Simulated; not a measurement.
## Ni: no result

The cell (1 atom) is Ni as a measured crystal structure (space group Fm-3m). The computed pressure is over 10 GPa in size, so the cell is far from the computed equilibrium volume. Source: COD entry 9013029; it may be a high-temperature, high-pressure or metastable form.

Theory: DFT, r2SCAN, PAW, plane waves, scalar-relativistic.

```yaml
crystal:
  lattice:
    - [0.0, 1.7855, 1.7855]
    - [1.7855, 0.0, 1.7855]
    - [1.7855, 1.7855, 0.0]
  atoms:
    - { symbol: Ni, position: [0.0, 0.0, 0.0], spin: 2.0 }
magnetization:
  spin_polarized: true
hamiltonian:
  xc: r2scan
  pseudopotentials: { kind: paw }
basis:
  ecutwfc: 500
kpoints:
  mp_grid: { grid: [12, 12, 12] }
scf:
  occupations: { method: fermi_dirac, width: 0.05 }
  lower_state_search: "off"
  algorithm: density_mixing
  max_iter: 70
  mixing: { algorithm: anderson, ndim: 1, beta: 0.7, preconditioner: kerker }
output:
  forces: true
  stress: true
```

The starting density is a sum of atomic densities.

r2SCAN tends to overstate moments and magnetic energies in itinerant metals. With one magnetic atom in the cell its copies can only be parallel; orders in a larger cell may lie lower. Only one magnetic start was run, with no search, so the state need not be the lowest.

The run was started with:
```sh
dft run input.yaml --threads 2 --pin off --max-ram 5120MiB --backend cpu --events-out ev --progress --plain --runs-dir out
```

It took 9.2 s on 2 threads of Intel(R) Xeon(R) 6975P-C (Granite Rapids) (shared host), peak memory 0.32 GiB.

```
SCF iter   1: F=-5845.141952 eV  HF=-5844.856941 eV  |F-HF|=2.85e-1  |Δ(HF+E_count)|=         —  Δρ=1.08e-1 (↑8.30e-2 ↓1.08e-1)  dr2=4.25e-2  dr2_τ=1.57e-2  dr2_m=9.40e-1  M=1.063 μB ∫|m|=1.199 μB  β_m=1.49  ethr=2.39e-4  ⟨swp⟩=1.0  Hψ=14792  notcnv=0
Mixer restart at iter 1: flushing history
spin-set hold released at iteration 1 (the charge has settled, or the pull on large starting moments outlasts its swing): the magnetisation degrees of freedom join the quasi-Newton model from the next iteration; the mixer history was flushed
SCF iter   2: F=-5845.211811 eV  HF=-5844.650083 eV  |F-HF|=5.62e-1  |Δ(HF+E_count)|=   2.07e-1  Δρ=3.20e-2 (↑3.20e-2 ↓1.66e-2)  dr2=3.20e-2  dr2_τ=6.96e-4  dr2_m=5.19e-2  M=0.801 μB ∫|m|=1.119 μB  β_m=2.11  ethr=2.36e-4  ⟨swp⟩=3.0  Hψ=5253  notcnv=0
SCF iter   3: F=-5845.249802 eV  HF=-5845.221798 eV  |F-HF|=2.80e-2  |Δ(HF+E_count)|=   5.72e-1  Δρ=3.82e-2 (↑3.24e-2 ↓3.82e-2)  dr2=5.52e-3  dr2_τ=5.04e-4  dr2_m=1.27e-1  M=0.790 μB ∫|m|=1.028 μB  β_m=2.80  ethr=1.78e-4  ⟨swp⟩=2.4  Hψ=5049  notcnv=0  defer=3
SCF iter   4: F=-5845.243704 eV  HF=-5844.744126 eV  |F-HF|=5.00e-1  |Δ(HF+E_count)|=   4.78e-1  Δρ=5.84e-2 (↑5.84e-2 ↓5.25e-2)  dr2=4.27e-3  dr2_τ=2.28e-3  dr2_m=3.20e-1  M=0.756 μB ∫|m|=0.974 μB  β_m=0.70  ethr=3.07e-5  ⟨swp⟩=2.9  Hψ=5798  notcnv=0  defer=55
SCF iter   5: F=-5845.255100 eV  HF=-5845.204091 eV  |F-HF|=5.10e-2  |Δ(HF+E_count)|=   4.60e-1  Δρ=1.76e-2 (↑1.38e-2 ↓1.76e-2)  dr2=8.94e-4  dr2_τ=3.94e-4  dr2_m=2.53e-2  M=0.758 μB ∫|m|=0.964 μB  β_m=2.80  ethr=2.37e-5  ⟨swp⟩=2.0  Hψ=4537  notcnv=0  defer=58
[... 58 iterations left out ...]
SCF iter  64: F=-5750.155841 eV  HF=-5878.074841 eV  |F-HF|=1.28e2  |Δ(HF+E_count)|=    2.12e0  Δρ=6.77e-1 (↑6.77e-1 ↓6.77e-1)  dr2=1.00e2  dr2_τ=4.78e-1  dr2_m=2.17e-10  M=0.000 μB ∫|m|=0.000 μB  β_m=0.70  ethr=4.97e-6  ⟨swp⟩=6.0  Hψ=11754  notcnv=0  defer=30
SCF iter  65: F=-5752.699056 eV  HF=-5880.200290 eV  |F-HF|=1.28e2  |Δ(HF+E_count)|=    2.13e0  Δρ=6.77e-1 (↑6.77e-1 ↓6.77e-1)  dr2=1.00e2  dr2_τ=5.36e-1  dr2_m=6.67e-11  M=0.000 μB ∫|m|=0.000 μB  β_m=0.70  ethr=4.97e-6  ⟨swp⟩=8.2  Hψ=13835  notcnv=0  defer=144
SCF iter  66: F=-5750.154848 eV  HF=-5878.075040 eV  |F-HF|=1.28e2  |Δ(HF+E_count)|=    2.13e0  Δρ=6.77e-1 (↑6.77e-1 ↓6.77e-1)  dr2=1.00e2  dr2_τ=4.78e-1  dr2_m=1.42e-10  M=0.000 μB ∫|m|=0.000 μB  β_m=0.70  ethr=4.97e-6  ⟨swp⟩=6.0  Hψ=11741  notcnv=0  defer=30
SCF iter  67: F=-5752.699601 eV  HF=-5880.200753 eV  |F-HF|=1.28e2  |Δ(HF+E_count)|=    2.13e0  Δρ=6.77e-1 (↑6.77e-1 ↓6.77e-1)  dr2=1.00e2  dr2_τ=5.36e-1  dr2_m=2.61e-10  M=0.000 μB ∫|m|=0.000 μB  β_m=0.70  ethr=4.97e-6  ⟨swp⟩=8.2  Hψ=13793  notcnv=0  defer=144
SCF iter  68: F=-5750.151117 eV  HF=-5878.074602 eV  |F-HF|=1.28e2  |Δ(HF+E_count)|=    2.13e0  Δρ=6.77e-1 (↑6.77e-1 ↓6.77e-1)  dr2=1.00e2  dr2_τ=4.78e-1  dr2_m=3.43e-10  M=0.000 μB ∫|m|=0.000 μB  β_m=0.70  ethr=4.97e-6  ⟨swp⟩=5.0  Hψ=23367  notcnv=0
SCF iter  69: F=-5752.690157 eV  HF=-5880.203038 eV  |F-HF|=1.28e2  |Δ(HF+E_count)|=    2.13e0  Δρ=6.77e-1 (↑6.77e-1 ↓6.77e-1)  dr2=1.00e2  dr2_τ=5.36e-1  dr2_m=4.72e-12  M=0.000 μB ∫|m|=0.000 μB  β_m=0.70  ethr=4.97e-6  ⟨swp⟩=9.5  Hψ=28887  notcnv=0
SCF iter  70: F=-5750.144634 eV  HF=-5878.078121 eV  |F-HF|=1.28e2  |Δ(HF+E_count)|=    2.12e0  Δρ=6.77e-1 (↑6.77e-1 ↓6.77e-1)  dr2=1.00e2  dr2_τ=4.78e-1  dr2_m=3.86e-11  M=0.000 μB ∫|m|=0.000 μB  β_m=0.70  ethr=4.97e-6  ⟨swp⟩=4.8  Hψ=24510  notcnv=0
did not converge after 70 iterations: dr2 = 1.00e2 (threshold 1.00e-7), under the density mixer `anderson` [...]
```

**Question.** What is going wrong, and which changes make it converge?

**Answer.** The run falls into a cycle of 2 steps and the residual stays around 1e+02 eV: the energy estimate swings by 2.1 eV, as each step overshoots and the next one undoes it. The setting at fault is “linear mixing, β 0.7, Kerker”: with the default settings (Broyden mixing, preconditioner none) the same cell converges in 13 iterations, spin-polarised, site moments Ni1 0.83 μB, total 0.75 μB per cell, no gap on the k-mesh. Simple mixing is stable only while β stays under 2 divided by the largest eigenvalue of the (preconditioned) dielectric matrix; here it overshoots. Changes that cure it: mixing history raised to 8 (18 iterations); a switch to direct minimisation allowed after 20 iterations, with a limit of 70 (25 iterations); β lowered to 0.175 (62 iterations). No help: preconditioner removed (cycles, last residual 5e+02 eV).
